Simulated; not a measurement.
## ZnNi, settings compared

Launch command:

```bash
dft run input.yaml --threads 1 --pin off --max-ram 2560MiB --backend cpu --events-out ev --progress --plain --runs-dir out
```

input.yaml:

```yaml
crystal:
  lattice:
    - [3.918742, 0.0, 0.0]
    - [0.0, 3.918742, 0.0]
    - [0.0, 0.0, 3.233591]
  atoms:
    - { symbol: Zn, position: [0.0, 0.5, 0.5] }
    - { symbol: Zn, position: [0.5, 0.0, 0.5] }
    - { symbol: Ni, position: [0.5, 0.5, 0.0] }
    - { symbol: Ni, position: [0.0, 0.0, 0.0] }
  symmetry: { tolerance: 0.0003 }
kpoints:
  mp_grid: { grid: [5, 5, 6], shift: [0, 0, 0] }
magnetization:
  spin_polarized: false
scf:
  occupations: { method: fermi_dirac }
hamiltonian:
  pseudopotentials: { kind: paw }
  xc: pbe
basis:
  ecutwfc: 420
output:
  forces: true
  stress: true
  eigenvalues: true
  write_density: true
  write_potential: true
  elf: true
  volumetric_format: npy
relax:
  max_steps: 40
  cell: {}
```

Origin of the cell: a database entry, scaled a little.

The smearing width isn't typed, so it takes its default of 0.1 eV.

Output of this run (shortened):

```
Pseudopotentials: kind: paw
Pseudopotential: Zn, paw, valence charge 12, recommended cutoff 420 eV (normal), Zn.paw
Pseudopotential: Ni, paw, valence charge 18, recommended cutoff 420 eV (normal), Ni.paw
Functional definition: PBE
  exchange = pbe_x(kappa = kappa, mu = beta*pi^2/3)
  correlation = pbe_c(beta = beta)
Crystal: 4 atoms, lattice volume = 49.657 Å³
Basis set: ecut = 420 eV, 1011 PW (Γ), exchange–correlation on 54×54×48 points (8 copies of the dense FFT grid, shifted against one another)
Bands: 36, of which v1, the nominal top of the filled ones, is band 30 counted from 1 (29 counted from 0)
Symmetry: 32 space group operations
Space group: P4/mmm (ITA 123), of the structure as read, at distance tolerance 1.1e-3 Å
k-points: 24 of 150
[… 4 lines left out …]
Initial density: superposition of atomic densities (neutral atoms: chi_scale 0, normalization atom), corrected by the library's trained network
Functional: x = pbe(κ = 0.804, μ = 0.219515), c = pbe(β = 0.066725)
SCF iter   1: F=—  HF=-18318.519890 eV  Δρ=5.34e-3  dr2=8.19e-3  defer=1
SCF iter   2: F=—  HF=-18318.520201 eV  Δρ=2.34e-3  dr2=1.88e-3  defer=2
SCF iter   3: F=—  HF=-18318.519984 eV  Δρ=2.67e-4  dr2=4.10e-5  defer=2
SCF iter   4: F=—  HF=-18318.519995 eV  Δρ=1.04e-4  dr2=3.26e-6  defer=2
SCF iter   5: F=—  HF=-18318.519997 eV  Δρ=7.81e-5  dr2=1.82e-6  defer=2
SCF iter   6: F=—  HF=-18318.519995 eV  Δρ=2.02e-5  dr2=1.21e-7  defer=2
SCF iter   7: F=-18318.519995 eV  HF=-18318.519995 eV  Δρ=1.58e-5  dr2=9.21e-8
relax step   1: F+E_penalty+E_count = -18318.519995 eV  Δ(F+E_penalty+E_count) = +0.000e0 eV  max|allowed force component| = 0.0 eV/Å  Δτ_max = 0.0000 Å  P = -3.878 GPa  Ω = 49.657 Å³  (7 SCF […]
relax step   2: F+E_penalty+E_count = -18318.535401 eV  Δ(F+E_penalty+E_count) = -1.541e-2 eV  max|allowed force component| = 0.0 eV/Å  Δτ_max = 0.0000 Å  P = -1.588 GPa  Ω = 48.815 Å³  energ […]
relax step   3: F+E_penalty+E_count = -18318.538915 eV  Δ(F+E_penalty+E_count) = -3.514e-3 eV  max|allowed force component| = 0.0 eV/Å  Δτ_max = 0.0000 Å  P = +0.159 GPa  Ω = 48.227 Å³  energ […]
relax step   4: F+E_penalty+E_count = -18318.539080 eV  Δ(F+E_penalty+E_count) = -1.645e-4 eV  max|allowed force component| = 0.0 eV/Å  Δτ_max = 0.0000 Å  P = +0.092 GPa  Ω = 48.249 Å³  energ […]
relax step   5: F+E_penalty+E_count = -18318.539407 eV  Δ(F+E_penalty+E_count) = -3.270e-4 eV  max|allowed force component| = 0.0 eV/Å  Δτ_max = 0.0000 Å  P = +0.004 GPa  Ω = 48.279 Å³  energ […]
relax step   6: F+E_penalty+E_count = -18318.539426 eV  Δ(F+E_penalty+E_count) = -1.950e-5 eV  max|allowed force component| = 0.0 eV/Å  Δτ_max = 0.0000 Å  P = +0.001 GPa  Ω = 48.281 Å³  energ […]
relax step   7: F+E_penalty+E_count = -18318.538414 eV  Δ(F+E_penalty+E_count) = +1.012e-3 eV  max|allowed force component| = 0.0 eV/Å  Δτ_max = 0.0000 Å  P = +0.013 GPa  Ω = 48.281 Å³  stress off target by 1.59e-2 GPa […]
SCF 7 converged in 7 iterations: F = -18318.538414 eV  dr2 = 1.00e-11
basis re-selected at this cell: Δ(F+E_penalty+E_count) = +1.012e-3 eV, ΔP = +0.012 GPa vs the last step (what re-selecting the basis moved, of the pressure what is left beyond the Pulay corre […]
SCF converged after 7 iterations
Free energy (F): -18318.538414 eV
Harris-Foulkes:  -18318.538414 eV  (|F-HF|=7.28e-12)
Internal energy: -18318.497934 eV  (E = F + TS)
E sigma→0 (E₀):  -18318.518174 eV
Entropy (-TS):   -0.040480 eV (-10.120 meV/atom)
Fermi energy:    15.001151 eV
--- Per-component energies (eV) ---
  E_band       = -467.861355
  E_kinetic    = 832.464224
  E_local      = -10279.599523  (includes V_loc(G=0)·N_el)
  E_nonlocal   = 2499.846685
  E_hartree    = 4326.300072
  E_xc         = -446.207733
  E_vxc        = -325.553540  (∫ρ·V_xc dr)
  E_paw        = -6916.288630  (= ΣΔE_a)
  E_vpaw       = -1847.619898  (= ΣTr[D̂ρ^β])
  E_aug_tail   = 0.000443  (compensation charges beyond the density's cutoff)
  E_ewald      = -8335.013474
  E_smearing   = -0.040480  (= −TS)
  Σ components = -18318.538414   (vs F -18318.538414, Δ=0.00e0)
--- Forces (eV/Å), atoms counted from 1 ---
  atom   1  Zn     0.000000     0.000000     0.000000
  atom   2  Zn     0.000000     0.000000     0.000000
  atom   3  Ni     0.000000     0.000000     0.000000
  atom   4  Ni    -0.000000     0.000000     0.000000
  max |Σ_I F_I| component: 0.0 eV/Å
--- Stress (GPa, compression-positive) ---
        0.015933      -0.000000       0.000000
        0.000000       0.015933       0.000000
        0.000000       0.000000       0.008238
  P = ⅓ Tr σ = 0.0134 GPa (0.134 kbar)
--- Relaxed structure (6 steps of the walk, 6 accepted, 1 SCFs on fresh bases) ---
  F+E_penalty+E_count = -18318.538414 eV   max|allowed force component| = 0.0 eV/Å   (the final SCF, on the basis selected at the relaxed cell)
  cell:  # Å, volume = 48.2812 Å³
    - [3.850022, 0.0, 0.0]
    - [0.0, 3.850022, 0.0]
    - [0.0, 0.0, 3.257252]
  atoms:
    - { symbol: Zn, position: [0.0, 0.5, 0.5] }
    - { symbol: Zn, position: [0.5, 0.0, 0.5] }
    - { symbol: Ni, position: [0.5, 0.5, 0.0] }
    - { symbol: Ni, position: [0.0, 0.0, 0.0] }
```

The same input was run again with these changes:

1. `scf.initial_density.chi_scale` default → 0.3; `scf.eigensolver.kind` default → davidson; `basis.precision` default → f64
2. `basis.ecutrho_ratio` default → 8; `scf.convergence.dr2_threshold` default → 1.0e-08; `kpoints.mp_grid.grid` [5, 5, 6] → [8, 8, 9]
3. `relax.f_tol` default → 0.05; `relax.max_displacement` default → 0.3
4. `scf.occupations.method` fermi_dirac → tetrahedron_uncorrected; `basis.xc_grid` default → 2

| run | end | SCF iterations | volume (Å³/atom) | max force component (eV/Å) | moment (μB) | ΔE(σ→0) (meV/atom) |
| --- | --- | --- | --- | --- | --- | --- |
| base | converged | 46 | 12.07 | 0.000 | – | 0 |
| 1 | converged | 49 | 12.07 | 0.000 | – | 0.00 |
| 2 | converged | 44 | 12.08 | 0.000 | – | 3.30 |
| 3 | converged | 46 | 12.07 | 0.000 | – | 0.00 |
| 4 | converged | 43 | 12.09 | 0.000 | – | 9.75 |

Energies are compared only where functional, datasets, charge and starting cell are the same.

Caveats of the base run: no spin polarisation, so a magnetic state may lie lower; the k mesh is coarse if the cell is a metal; the relaxation held the start's symmetry, so the end may be a saddle point.

Run 4: forces and stress under tetrahedra may miss the slope of the energy.

The base run took 19 s on 1 thread of Intel(R) Xeon(R) Platinum 8375C CPU @ 2.90GHz (Ice Lake) (shared host), peak memory 0.43 GiB, from the program's own first density.
